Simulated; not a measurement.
Computed with DFT PBE, scalar-relativistic, plane waves, PAW. Cutoff 420 eV, Γ-centred meshes of about 0.25 Å⁻¹ or finer for metals and 0.3 Å⁻¹ for insulators (2π included), Gaussian smearing. No spin polarisation.

A is a structure of YPO₄ on record, a cell as deposited in COD. B is the lowest cell that a search over 28 trial structures found without seeing A, relaxed at this level.

A.

```
Y P O
1.0
    -3.44735    3.44735    3.01380
     3.44735   -3.44735    3.01380
     3.44735    3.44735   -3.01380
Y P O
2 2 8
Direct
  0.75000 0.25000 0.50000
  0.00000 0.00000 0.00000
  0.50000 0.50000 0.00000
  0.25000 0.75000 0.50000
  0.16610 0.34080 0.82530
  0.09080 0.76550 0.67470
  0.51550 0.34080 0.17470
  0.09080 0.41610 0.32530
  0.58390 0.90920 0.67470
  0.65920 0.83390 0.17470
  0.23450 0.90920 0.32530
  0.65920 0.48450 0.82530
```

B.

```
Y P O
1.0
    -3.48861    3.48861    3.02705
     3.48861   -3.48861    3.02705
     3.48861    3.48861   -3.02705
Y P O
2 2 8
Cartesian
  0.0000 3.4886 1.5135
  0.0000 0.0000 0.0000
  3.4886 0.0000 1.5135
  0.0000 0.0000 3.0271
  4.7032 0.0000 0.5402
  2.2740 0.0000 0.5402
  3.4886 1.2146 2.4869
  3.4886 -1.2146 2.4869
  2.2740 3.4886 0.9734
  1.2146 0.0000 4.0004
  3.4886 2.2740 -0.9734
  0.0000 1.2146 2.0537
```

Question: Did the search find A's structure, and how do the energies compare once A is relaxed?

Answer: A relaxes into the same structure; its volume changes by 2.8 % to 12.27 Å³/atom. The two are level, and the search found it.

Some types were kept out of the candidates beforehand, so the set may lack a known form.

Run times: 3 of the runs behind this (PBE cell relaxation; inputs of 12 atoms) took 2.2 to 2.8 min of wall time each, on one thread of Arm Neoverse N1. Launch command: `dft run input.yaml --threads 1 --pin off --max-ram 2560MiB --backend cpu --events-out ev --progress --plain --runs-dir out`. The hosts were shared with other jobs. The program was a development build.
